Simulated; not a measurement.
Computed with an electronic-structure code, DFT PBE, scalar-relativistic, plane waves, PAW. Settings: cutoff 420 eV, Γ-centred meshes spaced at most about 0.3 Å⁻¹, and about 0.25 Å⁻¹ or finer for metals (2π included), Gaussian smearing. No spin polarisation.

All energies are static (0 K, no zero-point motion).

Two relaxed structures of CuI:

A.

Space group R-3m:H (No. 166). a = 4.456 Å, b = 4.456 Å, c = 20.540 Å, α = 90.00°, β = 90.00°, γ = 120.00°
```json
{"atom": "Cu", "site": "6c", "symmetry": "3m", "x": "0.3333", "y": "0.6667", "z": "0.7899"}
{"atom": "I", "site": "3a", "symmetry": "-3m", "x": "0.0000", "y": "0.0000", "z": "0.0000"}
{"atom": "I", "site": "3b", "symmetry": "-3m", "x": "0.6667", "y": "0.3333", "z": "0.8333"}
```

B.

Space group F-43m (No. 216). a = 6.078 Å, b = 6.078 Å, c = 6.078 Å, α = 90.00°, β = 90.00°, γ = 90.00°
```tsv
atom	site	symmetry	x	y	z
Cu	4c	-43m	0.2500	0.2500	0.2500
I	4a	-43m	0.0000	0.0000	0.0000
```

Question: Which would you expect to be lower, and how large is the difference?

Answer: B is lower, by 248 meV/atom. A has space group R-3m (No. 166), 29.4 Å³/atom and no gap on its mesh; B has the zinc blende type, space group F-43m (No. 216), 28.1 Å³/atom and a gap of 1.10 eV. The denser one is the lower, and pressure would at first widen the difference. In A, around Cu lie 1 I at 2.53 Å, 3 I at 2.72 Å and 3 Cu at 3.13 Å; I on its first site is surrounded by 2 Cu at 2.53 Å; I on its second site is surrounded by 6 Cu at 2.72 Å. In B, around Cu lie 4 I at 2.63 Å; I has 4 Cu at 2.63 Å. Origin: A, reached from a cell as deposited in COD; B, reached from a cell as deposited in COD, among other starts. The lowest form computed isn't among them: it has space group P-3m1 (No. 164), 30.2 Å³/atom, is reached from a Materials Project cell and lies 8 meV/atom below the best shown.

Spin–orbit coupling, which can matter for I, is left out. Kohn–Sham gaps at this level usually fall short of measured ones. The missing spin–orbit coupling can work the other way here. The zero gap of R-3m may come from the functional, which often closes small gaps. No Hubbard U is applied to the 3d shell of Cu. Some candidate types were left out of the draw beforehand, so a known form may be missing.
